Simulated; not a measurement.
**Energy ranking of Sc structures**

Computed with DFT PBEsol, scalar-relativistic, plane waves, PAW. All cells share a 420 eV cutoff and Γ-centred k meshes spaced at most 0.3 Å⁻¹ (0.19 for metals, 2π included).

These are static lattice energies at zero pressure. The comparison covers the computed candidates alone. For metals, differences of a few meV/atom aren't resolved. No run is spin-polarised.

```
 #                 started from         space group  atoms  V (Å³/atom)  ΔE (meV/atom)  gap on mesh (eV)
 1                database cell  P6_3/mmc (No. 194)      2         23.6              0              0.00
 2           samarium (9R) type      R-3m (No. 166)      3         23.6             13              0.00
 3                    dhcp type  P6_3/mmc (No. 194)      4         23.6             22              0.00
 4                database cell     Fm-3m (No. 225)      1         23.6             47              0.00
 5                   omega type    P6/mmm (No. 191)      3         23.5             58              0.00
 6                     bcc type     Im-3m (No. 229)      1         23.8            112              0.00
 7                database cell    P6_222 (No. 180)      3         23.7            128              0.00
 8  alpha-gallium type, changed       Fmmm (No. 69)      2         24.1            195              0.00
 9                database cell    I4/mcm (No. 140)      4         24.7            212              0.00
10     beta-tungsten (A15) type     Pm-3n (No. 223)      8         24.4            253              0.00
11                beta-tin type  I4_1/amd (No. 141)      2         23.5            412              0.00
12        simple hexagonal type    P6/mmm (No. 191)      1         24.0            432              0.00
13            simple cubic type     Pm-3m (No. 221)      1         24.7            772              0.00
14       graphite type, changed  P6_3/mmc (No. 194)      4         25.9            887              0.00
15    alpha-boron type, changed      R-3m (No. 166)     12         28.7            939              0.00
16    lonsdaleite type, changed    P6/mmm (No. 191)      2         32.3           1335              0.00
17                 diamond type     Fd-3m (No. 227)      2         30.6           2029              0.00
```

The lowest structure: Space group P6_3/mmc (No. 194), hexagonal, a = 3.277 Å, c = 5.083 Å. Sc is coordinated by 12 Sc at 3.17–3.28 Å.

```
Sc
1.0
     3.27692    0.00000    0.00000
    -1.63846    2.83790    0.00000
     0.00000    0.00000    5.08251
Sc
2
Direct
  0.33333 0.66667 0.25000
  0.66667 0.33333 0.75000
```

The second: Space group R-3m (No. 166), trigonal, a = 3.256 Å, c = 23.122 Å. Around Sc on Wyckoff site a (1 atom of the primitive cell) lie 12 Sc at 3.20–3.26 Å; Sc on Wyckoff site c (2 atoms of the primitive cell) has 12 Sc at 3.16–3.26 Å.

Cost: 30 of the runs behind this (PBEsol cell relaxation) needed 1.8 s to 5.6 min of wall time each (median 38 s), on 1 to 4 threads of Intel Xeon 6975P-C (Granite Rapids) or Intel Xeon Platinum 8259CL (Skylake/Cascade Lake), where recorded. Some hosts were shared, and the program was a development build.
